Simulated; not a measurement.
# NbPd2 (Immm): reference runs

How does NbPd2 come out in PBEsol? The cell is run as given and disturbed, and energy against volume gives the equilibrium volume and stiffness.

Program: an electronic-structure code. These are calculated values, not measurements. Logs are shortened: lines on timing, memory, paths and dates and some standing lists are left out, and cuts for length are marked.

## 1. The structure

Symmetry: Immm, No. 71, orthorhombic system. The conventional cell has a = 2.835 Å, b = 3.945 Å, c = 8.441 Å, α = 90.00°, β = 90.00°, γ = 90.00°. Pd (site symmetry mm2) has 5 Nb at 2.81 Å and 7 Pd at 2.81 to 2.84 Å as nearest neighbours. Nb (site symmetry mmm) is surrounded by 10 Pd at 2.81 Å and 2 Nb at 2.84 Å.

The cell comes from a database or a generator and needn't be the stable form of this composition.

## 2. Single point, PBEsol

input.yaml

```yaml
crystal:
  lattice:
    - [-1.417614195, 1.972290155, 4.22046575]
    - [1.417614195, -1.972290155, 4.22046575]
    - [1.417614195, 1.972290155, -4.22046575]
  atoms:
    - { symbol: Pd, position: [0.33342373, 0.33342373, 0.0] }
    - { symbol: Pd, position: [0.66657627, 0.66657627, 0.0] }
    - { symbol: Nb, position: [0.0, 0.0, 0.0] }
hamiltonian:
  xc: pbesol
  pseudopotentials: { kind: paw }
kpoints:
  mp_grid: { grid: [11, 11, 11] }
scf:
  occupations: { method: fermi_dirac, width: 0.05 }
output:
  forces: true
  stress: true
  eigenvalues: true
```

Potentials or basis: built-in PAW.

Started as:

```bash
dft run input.yaml --threads 2 --pin off --max-ram 5632MiB --backend cpu --events-out ev --progress --plain --runs-dir out
```

The program printed:

```text
Warning: RAYON_NUM_THREADS=2 ignored (pool sized by the plan → 2); use --threads N
basis.fft_grid_basis auto: the FFT boxes are laid along the combinations [[1, 0, 1], [0, 1, 1], [0, 0, 1]] of the cell's own vectors, 3.945, 2.835 and 4.869 Å long. The dense box has 27×20×36 points. Along the cell's own vectors, as sized, it would have 36×36×36, 2.40 times as many. Of the 8 symmetry operations that the crystal satisfies within crystal.symmetry.tolerance (time reversal apart; of a slab, those that keep its plane) the dense box along the cell's own vectors carries 8, and the one as laid loses 6 of those. basis.fft_grid_basis: typed keeps the cell's own vectors: state it where this run's energies or levels are differenced outside the engine with another run's, or held beside a run that keeps those vectors.
Engine: dft, aarch64-unknown-linux-gnu
Pseudopotentials: kind: paw
Pseudopotential: Pd, paw, valence charge 18, recommended cutoff 420 eV (normal), Pd.paw
Pseudopotential: Nb, paw, valence charge 13, recommended cutoff 420 eV (normal), Nb.paw
Functional definition: PBEsol
  exchange = pbesol_x
  correlation = pbesol_c
Crystal: 3 atoms, lattice volume = 47.201 Å³
Basis set: ecut = 420 eV, 941 PW (Γ), FFT grids on a1+a3, a2+a3, a3, exchange–correlation on 54×40×72 points (8 copies of the dense FFT grid, shifted against one another)
Bands: 30, of which v1, the nominal top of the filled ones, is band 25 counted from 1 (24 counted from 0)
Symmetry: 8 space group operations
Space group: Immm (ITA 71), of the structure as read, at distance tolerance 3.6e-5 Å
k-points: 216 of 1331
Non-local potential: Pd, projectors of the file, l = 0: 2, l = 1: 2, l = 2: 2, l = 3: 1
Non-local potential: Nb, projectors of the file, l = 0: 3, l = 1: 2, l = 2: 2, l = 3: 1
PAW form: soft (Blöchl's): semilocal exchange-correlation on the pseudo side does not see the compensation charge
PAW frozen core: Pd, regenerated for the run's functional, and the local potential with it (the file was generated under x = pbe(κ = 0.804, μ = 0.2195149727645171), c = pbe(β = 0.06672455060314922))
PAW frozen core: Nb, regenerated for the run's functional, and the local potential with it (the file was generated under x = pbe(κ = 0.804, μ = 0.2195149727645171), c = pbe(β = 0.06672455060314922))
PAW one-centre angular grid: Pd, 590 points (default); XC on 64 Gauss nodes
PAW one-centre angular grid: Nb, 590 points (default); XC on 64 Gauss nodes
Initial density: superposition of atomic densities (neutral atoms: chi_scale 0, normalization atom), corrected by the library's trained network
Initial wavefunctions: pseudopotential atomic-orbital guess
Functional: x = pbesol(κ = 0.804, μ = 0.12345679012345678), c = pbesol(β = 0.046)
SCF iter   1: F=—  HF=-18310.125374 eV  |F-HF|=—  |Δ(HF+E_count)|=         —  Δρ=1.23e-2  dr2=9.50e-2  ethr=1.77e-3  ⟨swp⟩=5.8  Hψ=25928  notcnv=0
preconditioner: auto → Kerker (q_TF=auto, 2.745 Å⁻¹)  [metal: Δε(μ)=0.002 eV  Ē_g=5.917 eV  σ=0.050 eV  W_gap=0.01  n_scr=18 (ndim 8)  ℏωp=27.0 eV  f_vac=0.000  D(μ)=2.15/eV (n_scr^D=18)]
SCF iter   2: F=—  HF=-18310.114319 eV  |F-HF|=—  |Δ(HF+E_count)|=   1.11e-2  Δρ=4.59e-3  dr2=1.52e-2  ethr=1.94e-4  ⟨swp⟩=2.0  Hψ=8984  notcnv=0  defer=28
SCF iter   3: F=—  HF=-18310.112297 eV  |F-HF|=—  |Δ(HF+E_count)|=   2.02e-3  Δρ=1.01e-3  dr2=7.98e-4  ethr=3.10e-5  ⟨swp⟩=1.0  Hψ=6446  notcnv=0  defer=28
SCF iter   4: F=—  HF=-18310.112179 eV  |F-HF|=—  |Δ(HF+E_count)|=   1.18e-4  Δρ=1.93e-4  dr2=2.01e-5  ethr=1.63e-6  ⟨swp⟩=1.5  Hψ=6895  notcnv=0  defer=28
SCF iter   5: F=—  HF=-18310.112175 eV  |F-HF|=—  |Δ(HF+E_count)|=   3.89e-6  Δρ=3.91e-5  dr2=8.31e-7  ethr=4.10e-8  ⟨swp⟩=2.0  Hψ=9010  notcnv=0  defer=28
SCF iter   6: F=-18310.112175 eV  HF=-18310.112175 eV  |F-HF|=2.48e-8  |Δ(HF+E_count)|=   1.58e-7  Δρ=7.23e-6  dr2=3.99e-8  ethr=2.04e-10  ⟨swp⟩=5.5  Hψ=23682  notcnv=0
SCF 1 converged in 6 iterations: F = -18310.112175 eV  dr2 = 3.99e-8
SCF converged after 6 iterations
Free energy (F): -18310.112175 eV
Harris-Foulkes:  -18310.112175 eV  (|F-HF|=2.48e-8)
Internal energy: -18310.095197 eV  (E = F + TS)
E sigma→0 (E₀):  -18310.103686 eV
Entropy (-TS):   -0.016978 eV (-5.659 meV/atom)
Fermi energy:    19.577873 eV
--- Per-component energies (eV) ---
  E_band       = -357.841730
  E_kinetic    = 1420.464949
  E_local      = -4433.383797  (includes V_loc(G=0)·N_el)
  E_nonlocal   = 556.013699
  E_hartree    = 1750.762675
  E_xc         = -510.746613
  E_vxc        = -636.027856  (∫ρ·V_xc dr)
  E_paw        = -10385.945677  (= ΣΔE_a)
  E_vpaw       = -766.427587  (= ΣTr[D̂ρ^β])
  E_aug_tail   = 0.000431  (compensation charges beyond the density's cutoff)
  E_ewald      = -6708.054620
  E_core_change = 0.793757  (= ΣΔE_core)
  E_smearing   = -0.016978  (= −TS)
  E_closure    = -0.000000  (closes the sum)
  Σ components = -18310.112175   (vs F -18310.112175, Δ=0.00e0)
--- Forces (eV/Å), atoms counted from 1 ---
  atom   1  Pd     0.00000000     0.00000000     0.06798376
  atom   2  Pd     0.00000000     0.00000000    -0.06798376
  atom   3  Nb     0.00000000     0.00000000    -0.00000000
  max |Σ_I F_I| component: 1.26e-29 eV/Å
--- Stress (GPa, compression-positive) ---
       -5.988629       0.000000       0.000000
        0.000000      -6.269119       0.000000
        0.000000       0.000000      -6.676623
  P = ⅓ Tr σ = -6.3115 GPa (-63.115 kbar)
--- Band table (eV; the first three rows and the last of 216) ---
  k-point 0: bands = ["-65.0462", "-65.0114", "-35.5306", "-30.8855", "-30.8658", "-30.7393", "-30.7173", "-30.6522", "-30.5944", "-11.6619", "-11.5973", "-11.0416", "12.2233", "14.8167", "15.3998", "15.6387", "15.8398", "16.2021", "16.4787", "16.4928", "17.5018", "17.5851", "17.6977", "18.2891", "18.7440", "19.3741", "21.8401", "22.6790", "24.6500", "27.3628"]
  k-point 1: bands = ["-65.0442", "-65.0116", "-35.5219", "-30.8806", "-30.8661", "-30.7410", "-30.7198", "-30.6587", "-30.6087", "-11.6523", "-11.5919", "-11.1234", "12.5262", "14.9507", "15.5209", "15.6153", "15.6944", "16.2076", "16.3001", "16.5422", "17.3915", "17.4146", "17.8073", "18.0226", "19.4222", "19.4680", "21.5144", "22.4900", "25.2010", "27.3671"]
  k-point 2: bands = ["-65.0386", "-65.0120", "-35.4980", "-30.8673", "-30.8655", "-30.7487", "-30.7309", "-30.6718", "-30.6456", "-11.6270", "-11.5764", "-11.3379", "13.3119", "15.2533", "15.3160", "15.4769", "15.7087", "16.2225", "16.2927", "16.4877", "16.9933", "17.4160", "17.8262", "18.6249", "19.8072", "19.8401", "20.9721", "21.9214", "26.1841", "27.1943"]
  k-point 215: bands = ["-65.0378", "-65.0180", "-35.5254", "-30.8910", "-30.7997", "-30.7774", "-30.7314", "-30.6695", "-30.5997", "-11.6649", "-11.5856", "-11.1221", "14.0260", "14.4028", "14.4311", "14.7882", "15.4698", "16.0267", "16.5337", "17.0467", "17.2253", "17.8015", "17.9455", "18.5969", "18.9027", "21.4451", "21.6041", "21.9500", "22.2235", "24.3209"]
```

It took 5 s on 2 threads of Arm Neoverse V2, shared host; peak memory 0.48 GiB.

Results:

```yaml
Free_energy: -18310.1122 eV
Pressure: -6.3 GPa
Largest_force: 0.068 eV/Å
Band_gap_on_the_k_mesh: none (metal or under the smearing width)
```

Forces on the atoms (eV/Å):
```
Pd   0.000  0.000  0.068
Pd   0.000  0.000 -0.068
Nb   0.000  0.000  0.000
```

Caveat: the PAW data sets come from PBE, with cores solved anew for the run's functional, which leaves a small shift of forces and pressure.

## 3. Single point, PBEsol (atoms moved at random, drawn with an rms of 0.05 Å)

input.yaml, as its differences from that of step 2:

```diff
@@ -6,5 +6,5 @@
   atoms:
-    - { symbol: Pd, position: [0.33342373, 0.33342373, 0.0] }
-    - { symbol: Pd, position: [0.66657627, 0.66657627, 0.0] }
-    - { symbol: Nb, position: [0.0, 0.0, 0.0] }
+    - { symbol: Pd, position: [0.333252, 0.321325, -0.014256] }
+    - { symbol: Pd, position: [0.673353, 0.659127, 0.005208] }
+    - { symbol: Nb, position: [-0.001562, -0.00699, -0.009488] }
 hamiltonian:
```

Potentials or basis: built-in PAW.

Started as:

```bash
dft run input.yaml --threads 2 --pin off --max-ram 5632MiB --backend cpu --events-out ev --progress --plain --runs-dir out
```

The program printed:

```text
Warning: RAYON_NUM_THREADS=2 ignored (pool sized by the plan → 2); use --threads N
basis.fft_grid_basis auto: the FFT boxes are laid along the combinations [[1, 0, 1], [0, 1, 1], [0, 0, 1]] of the cell's own vectors, 3.945, 2.835 and 4.869 Å long. The dense box has 27×20×36 points. Along the cell's own vectors, as sized, it would have 36×36×36, 2.40 times as many. basis.fft_grid_basis: typed keeps the cell's own vectors: state it where this run's energies or levels are differenced outside the engine with another run's, or held beside a run that keeps those vectors.
[... 7 set-up lines as earlier in the session ...]
Crystal: 3 atoms, lattice volume = 47.201 Å³
Basis set: ecut = 420 eV, 941 PW (Γ), FFT grids on a1+a3, a2+a3, a3, exchange–correlation on 54×40×72 points (8 copies of the dense FFT grid, shifted against one another)
Bands: 30, of which v1, the nominal top of the filled ones, is band 25 counted from 1 (24 counted from 0)
Symmetry: 1 space group operations
Space group: P1 (ITA 1), of the structure as read, at distance tolerance 3.6e-5 Å
k-points: 666 of 1331 (time reversal used)
[... 10 set-up lines as earlier in the session ...]
SCF iter   1: F=—  HF=-18310.113937 eV  |F-HF|=—  |Δ(HF+E_count)|=         —  Δρ=1.21e-2  dr2=9.07e-2  ethr=1.77e-3  ⟨swp⟩=5.8  Hψ=79417  notcnv=0
preconditioner: auto → Kerker (q_TF=auto, 2.745 Å⁻¹)  [metal: Δε(μ)=0.001 eV  Ē_g=5.925 eV  σ=0.050 eV  W_gap=0.00  n_scr=18 (ndim 8)  ℏωp=27.0 eV  f_vac=0.000  D(μ)=2.13/eV (n_scr^D=18)]
SCF iter   2: F=—  HF=-18310.103224 eV  |F-HF|=—  |Δ(HF+E_count)|=   1.07e-2  Δρ=4.52e-3  dr2=1.43e-2  ethr=1.85e-4  ⟨swp⟩=2.0  Hψ=27775  notcnv=0  defer=106
SCF iter   3: F=—  HF=-18310.101297 eV  |F-HF|=—  |Δ(HF+E_count)|=   1.93e-3  Δρ=9.88e-4  dr2=7.29e-4  ethr=2.91e-5  ⟨swp⟩=1.1  Hψ=20161  notcnv=0  defer=106
SCF iter   4: F=—  HF=-18310.101190 eV  |F-HF|=—  |Δ(HF+E_count)|=   1.06e-4  Δρ=1.87e-4  dr2=1.85e-5  ethr=1.49e-6  ⟨swp⟩=1.5  Hψ=21749  notcnv=0  defer=106
SCF iter   5: F=—  HF=-18310.101187 eV  |F-HF|=—  |Δ(HF+E_count)|=   3.86e-6  Δρ=3.73e-5  dr2=7.68e-7  ethr=3.78e-8  ⟨swp⟩=2.0  Hψ=27628  notcnv=0  defer=106
SCF iter   6: F=-18310.101186 eV  HF=-18310.101186 eV  |F-HF|=2.12e-8  |Δ(HF+E_count)|=   1.46e-7  Δρ=6.91e-6  dr2=3.52e-8  ethr=2.04e-10  ⟨swp⟩=5.5  Hψ=72494  notcnv=0
SCF 1 converged in 6 iterations: F = -18310.101186 eV  dr2 = 3.52e-8
SCF converged after 6 iterations
Free energy (F): -18310.101186 eV
Harris-Foulkes:  -18310.101186 eV  (|F-HF|=2.12e-8)
Internal energy: -18310.084352 eV  (E = F + TS)
E sigma→0 (E₀):  -18310.092769 eV
Entropy (-TS):   -0.016834 eV (-5.611 meV/atom)
Fermi energy:    19.575628 eV
--- Per-component energies (eV) ---
  E_band       = -358.020506
  E_kinetic    = 1420.627790
  E_local      = -4431.649912  (includes V_loc(G=0)·N_el)
  E_nonlocal   = 556.010163
  E_hartree    = 1749.772921
  E_xc         = -510.792082
  E_vxc        = -636.087279  (∫ρ·V_xc dr)
  E_paw        = -10385.961839  (= ΣΔE_a)
  E_vpaw       = -766.461281  (= ΣTr[D̂ρ^β])
  E_aug_tail   = 0.000428  (compensation charges beyond the density's cutoff)
  E_ewald      = -6708.885578
  E_core_change = 0.793757  (= ΣΔE_core)
  E_smearing   = -0.016834  (= −TS)
  E_closure    = 0.000000  (closes the sum)
  Σ components = -18310.101186   (vs F -18310.101186, Δ=0.00e0)
--- Forces (eV/Å), atoms counted from 1 ---
  atom   1  Pd     0.08311057     0.15057454    -0.10203446
  atom   2  Pd    -0.06755479    -0.35583637     0.20216286
  atom   3  Nb    -0.01555559     0.20525613    -0.10011326
  max |Σ_I F_I| component: 1.51e-5 eV/Å
--- Stress (GPa, compression-positive) ---
       -5.697918       0.060759      -0.012534
        0.060759      -6.362220       0.145766
       -0.012534       0.145766      -6.006649
  P = ⅓ Tr σ = -6.0223 GPa (-60.223 kbar)
--- Band table (eV; the first three rows and the last of 666) ---
  k-point 0: bands = ["-65.0515", "-65.0150", "-35.5284", "-30.8903", "-30.8726", "-30.7541", "-30.7114", "-30.6540", "-30.5995", "-11.6585", "-11.5984", "-11.0413", "12.2269", "14.8471", "15.3289", "15.6428", "15.8159", "16.2130", "16.4872", "16.4927", "17.4791", "17.6009", "17.6934", "18.2416", "18.7459", "19.3937", "21.8430", "22.6988", "24.7538", "27.2839"]
  k-point 1: bands = ["-65.0496", "-65.0150", "-35.5196", "-30.8862", "-30.8722", "-30.7550", "-30.7146", "-30.6607", "-30.6135", "-11.6488", "-11.5931", "-11.1232", "12.5299", "14.9799", "15.4552", "15.6247", "15.6841", "16.2083", "16.3085", "16.5261", "17.3616", "17.4102", "17.7820", "18.0358", "19.3981", "19.5051", "21.5294", "22.5086", "25.2917", "27.2964"]
  k-point 2: bands = ["-65.0445", "-65.0150", "-35.4958", "-30.8775", "-30.8671", "-30.7606", "-30.7278", "-30.6746", "-30.6497", "-11.6235", "-11.5777", "-11.3381", "13.3150", "15.2673", "15.3134", "15.4965", "15.6813", "16.2173", "16.2654", "16.4794", "16.9876", "17.3731", "17.8055", "18.6356", "19.7941", "19.8650", "21.0064", "21.9358", "26.2333", "27.1928"]
  k-point 665: bands = ["-65.0390", "-65.0204", "-35.4965", "-30.8815", "-30.8580", "-30.7680", "-30.7239", "-30.6736", "-30.6525", "-11.6231", "-11.5967", "-11.3366", "14.4171", "14.7444", "15.4177", "15.6597", "15.9409", "15.9739", "16.2453", "16.7184", "17.0348", "17.2895", "18.2055", "18.3696", "19.2700", "19.7201", "21.3109", "21.6912", "23.6992", "24.5872"]
```

Run time: 28 s. Hardware: 2 threads of Arm Neoverse V2, shared host; peak memory 0.97 GiB.

Results:

```yaml
Free_energy: -18310.1012 eV
Pressure: -6.0 GPa
Largest_force: 0.415 eV/Å
Band_gap_on_the_k_mesh: none (metal or under the smearing width)
```

Forces in eV/Å, atoms in the order of the input:
```
Pd   0.083  0.151 -0.102
Pd  -0.068 -0.356  0.202
Nb  -0.016  0.205 -0.100
```

Stress tensor (GPa, compression positive):
```
-5.70  0.06 -0.01
 0.06 -6.36  0.15
-0.01  0.15 -6.01
```

Caveat: the PAW data sets come from PBE, with cores solved anew for the run's functional, which leaves a small shift of forces and pressure.

(Continued in part 2 of 2.)
